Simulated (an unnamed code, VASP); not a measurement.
**Two plane-wave programs on HfS2**

INCAR

```
SYSTEM = HfS2
ALGO = Fast
EDIFF = 1E-6
ENCUT = 520
GGA = CA
ISIF = 2
ISMEAR = -1
LASPH = .TRUE.
LCHARG = .FALSE.
LMAXMIX = 4
LREAL = .FALSE.
LWAVE = .FALSE.
NELM = 80
PREC = Accurate
SIGMA = 0.05
```

Contents of KPOINTS:

```
k-points
0
G
  8 8 5
  0 0 0
```

File POSCAR:

```
HfS2
1.0
    3.6396641800      0.0000000000      0.0000000000
   -1.8198320900      3.1520416411      0.0000000000
    0.0000000000      0.0000000000      6.0555624700
Hf S
1 2
Direct
    0.0000000000      0.0000000000      0.0000000000
    0.3333333333      0.6666666667      0.2360479500
    0.6666666667      0.3333333333      0.7639520500
```

File KPOINTS_OPT:

```
path GMKGALHA,LM,KH
10
line-mode
reciprocal
 0.0000000000  0.0000000000  0.0000000000  G
 0.5000000000  0.0000000000  0.0000000000  M

 0.5000000000  0.0000000000  0.0000000000  M
 0.3333333333  0.3333333333  0.0000000000  K

 0.3333333333  0.3333333333  0.0000000000  K
 0.0000000000  0.0000000000  0.0000000000  G

 0.0000000000  0.0000000000  0.0000000000  G
 0.0000000000  0.0000000000  0.5000000000  A

 0.0000000000  0.0000000000  0.5000000000  A
 0.5000000000  0.0000000000  0.5000000000  L

 0.5000000000  0.0000000000  0.5000000000  L
 0.3333333333  0.3333333333  0.5000000000  H

 0.3333333333  0.3333333333  0.5000000000  H
 0.0000000000  0.0000000000  0.5000000000  A

 0.5000000000  0.0000000000  0.5000000000  L
 0.5000000000  0.0000000000  0.0000000000  M

 0.3333333333  0.3333333333  0.0000000000  K
 0.3333333333  0.3333333333  0.5000000000  H
```

File input.yaml:

```yaml
crystal:
  lattice:
    - [3.63966418, 0.0, 0.0]
    - [-1.81983209, 3.1520416411, 0.0]
    - [0.0, 0.0, 6.05556247]
  atoms:
    - { symbol: Hf, position: [0.0, 0.0, 0.0] }
    - { symbol: S, position: [0.3333333333, 0.6666666667, 0.23604795] }
    - { symbol: S, position: [0.6666666667, 0.3333333333, 0.76395205] }
hamiltonian:
  xc: lda
  pseudopotentials: { kind: paw }
kpoints:
  mp_grid: { grid: [8, 8, 5] }
  band_path:
    path:
      - [[0.0, 0.0, 0.0], [0.5, 0.0, 0.0], [0.3333333333, 0.3333333333, 0.0], [0.0, 0.0, 0.0], [0.0, 0.0, 0.5], [0.5, 0.0, 0.5], [0.3333333333, 0.3333333333, 0.5], [0.0, 0.0, 0.5]]
      - [[0.5, 0.0, 0.5], [0.5, 0.0, 0.0]]
      - [[0.3333333333, 0.3333333333, 0.0], [0.3333333333, 0.3333333333, 0.5]]
    npoints: 14
scf:
  occupations: { method: fermi_dirac, width: 0.05 }
  n_extra_bands: 7
output:
  forces: true
  stress: true
  eigenvalues: true
  fatbands: false
```

The cell is a database's computed one.

Alike in both runs: task band structure; functional LDA; k mesh 8 × 8 × 5; occupations fermi-dirac, width 0.05 eV; no spin polarisation.

```csv
,VASP,unnamed code
version,VASP 6.6.1,unnamed code
potentials or method,"VASP PAW LDA potentials, release 64 (Hf_pv, S)",unnamed-code PAW
plane-wave cutoff (eV),520,420
valence electrons in the cell,22,38
```

|  | VASP | unnamed code | unnamed code less VASP |
| --- | --- | --- | --- |
| gap on the k mesh at the Fermi level (eV) | 1.06 | 1.04 | -0.016 |
| least direct gap on the mesh (eV) | 1.77 | 1.76 | -0.008 |
| gap along the band path (eV) | 1.03 | 1.02 | -0.016 |
| pressure (GPa) | -4.2 | -3.9 | +0.30 |
| largest component of the traceless stress (GPa) | 1.17 | 1.15 | -0.017 |
| rms of the force components (eV/Å) | 0.118 | 0.100 | -0.0184 |

Atom by atom the forces differ by 0.018 eV/Å (rms over components). The two sets of potentials don't hold the same shells in valence.

Caveats: spin-orbit coupling is left out, which moves the levels of the heavy elements; the PAW data sets come from PBE, with cores solved anew for the run's functional, which leaves a small shift of forces and pressure (unnamed code).

Run times:

- unnamed code: 9 s of wall time on 2 threads of an Intel Xeon at 2.5 GHz (Skylake/Cascade Lake), started by `dft run input.yaml --threads 2 --pin off --max-ram 5632MiB --backend cpu --events-out ev --progress --plain --runs-dir out`.

Each time is that of a single run on a host shared with other jobs, which can slow it. A time includes anything else that the run computed. The unnamed code was a development build. These times show the scale of the cost.
